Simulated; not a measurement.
## Bands of TiS

```xyz
4
Lattice="3.2673 0.0000 0.0000 -1.6336 2.8296 0.0000 0.0000 0.0000 6.4315" Properties=species:S:1:pos:R:3 pbc="T T T"
Ti    0.0000    0.0000    0.0000
Ti    0.0000    0.0000    3.2157
S     0.0000    1.8864    1.6079
S     1.6336    0.9432    4.8236
```

Atom numbers follow the list: Ti1, Ti2, S3, S4.

Conventional cell: a = 3.267 Å, b = 3.267 Å, c = 6.431 Å, α = 90.00°, β = 90.00°, γ = 120.00°. Around Ti (atom 1) lie 6 S at 2.48 Å. Around S (atom 3) lie 6 Ti at 2.48 Å.

Structure from Materials Project entry mp-554462 (possibly hypothetical), not relaxed further.

Theory: DFT, r2SCAN, all-electron LAPW, scalar-relativistic.

Numerical set-up: a Γ-centred 13×13×6 k mesh, Fermi–Dirac smearing of 0.03 eV, basis error target 1 meV/atom, no spin polarisation.

Points in fractions of the reciprocal vectors of this cell: Γ (0, 0, 0), M (0.5, 0, 0), K (0.333, 0.333, 0), A (0, 0, 0.5), L (0.5, 0, 0.5), H (0.333, 0.333, 0.5). The path joins them by straight lines in the order Γ–M–K–Γ–A–L–H–A–L; legs that retrace an earlier one aren't tabulated. Energies are in eV from the Fermi level.

Problem. Metal or insulator at this level of theory?

Solution. No gap opens: metallic or semimetallic.

Problem. Tabulate bands 22 to 29, counted from the lowest band of the run, along the path.

Solution. 
```
k (1/Å)  point  band 22  band 23  band 24  band 25  band 26  band 27  band 28  band 29
   0.00      Γ    -3.74    -2.26    -1.84    -1.84    -0.28    -0.28    -0.03    -0.03
   0.28           -4.11    -3.34    -2.41    -1.92    -0.06    -0.01     0.26     0.61
   0.56           -4.88    -4.29    -3.06    -1.77    -0.11     0.49     0.73     1.28
   0.83           -5.35    -4.59    -3.33    -1.95    -0.61     0.75     1.66     1.67
   1.11      M    -5.38    -4.74    -3.40    -2.11    -0.92     0.73     1.91     2.06
   1.27           -5.41    -4.82    -4.07    -1.53    -0.84     0.69     1.75     2.07
   1.43           -5.50    -5.13    -5.03    -0.69    -0.62     0.51     1.40     1.90
   1.59           -5.79    -5.60    -5.23    -0.31     0.12     0.23     1.05     1.51
   1.75      K    -5.68    -5.68    -5.31    -0.03    -0.03     0.79     0.79     1.11
   2.07           -5.60    -5.59    -4.98    -0.27    -0.21     0.30     0.66     1.97
   2.39           -5.08    -4.48    -4.04    -1.21    -0.11     0.63     0.80     1.10
   2.71           -4.18    -3.53    -2.70    -1.83     0.02     0.02     0.47     0.63
   3.03      Γ    -3.74    -2.26    -1.84    -1.84    -0.28    -0.28    -0.03    -0.03
   3.16           -4.02    -2.06    -2.06    -1.93    -0.04    -0.04     0.00     0.00
   3.28           -3.88    -2.49    -2.49    -1.33     0.10     0.10     0.38     0.38
   3.40           -3.65    -2.93    -2.93    -0.70     0.25     0.25     0.54     0.54
   3.52      A    -3.33    -3.33    -3.33    -0.06    -0.06     0.42     0.42     0.42
   3.80           -3.98    -3.45    -3.45    -0.14    -0.14     0.43     0.43     0.50
   4.08           -5.06    -3.75    -3.75    -0.88    -0.88     0.73     0.73     1.05
   4.35           -5.48    -4.06    -4.06    -1.27    -1.27     1.37     1.37     1.56
   4.63      L    -5.54    -4.18    -4.18    -1.34    -1.34     1.92     1.92     1.98
   4.79           -5.55    -4.47    -4.47    -1.18    -1.18     1.74     1.74     2.02
   4.95           -5.58    -5.13    -5.13    -0.84    -0.84     1.59     1.59     1.83
   5.11           -5.85    -5.60    -5.60    -0.56    -0.56     1.52     1.52     1.78
   5.27      H    -6.26    -5.62    -5.62    -0.46    -0.46     1.57     1.57     1.87
   5.59           -5.63    -5.27    -5.27    -0.64    -0.64     0.90     0.90     2.02
   5.91           -5.23    -4.22    -4.22    -0.59    -0.59     0.16     0.16     1.69
   6.23           -4.14    -3.52    -3.52    -0.01    -0.01     0.04     0.04     0.77
   6.56      A    -3.33    -3.33    -3.33    -0.06    -0.06     0.42     0.42     0.42
```

Cost: the run behind this (4 atoms in its input) took 58 s on one thread (processor not recorded). The program was a development build.
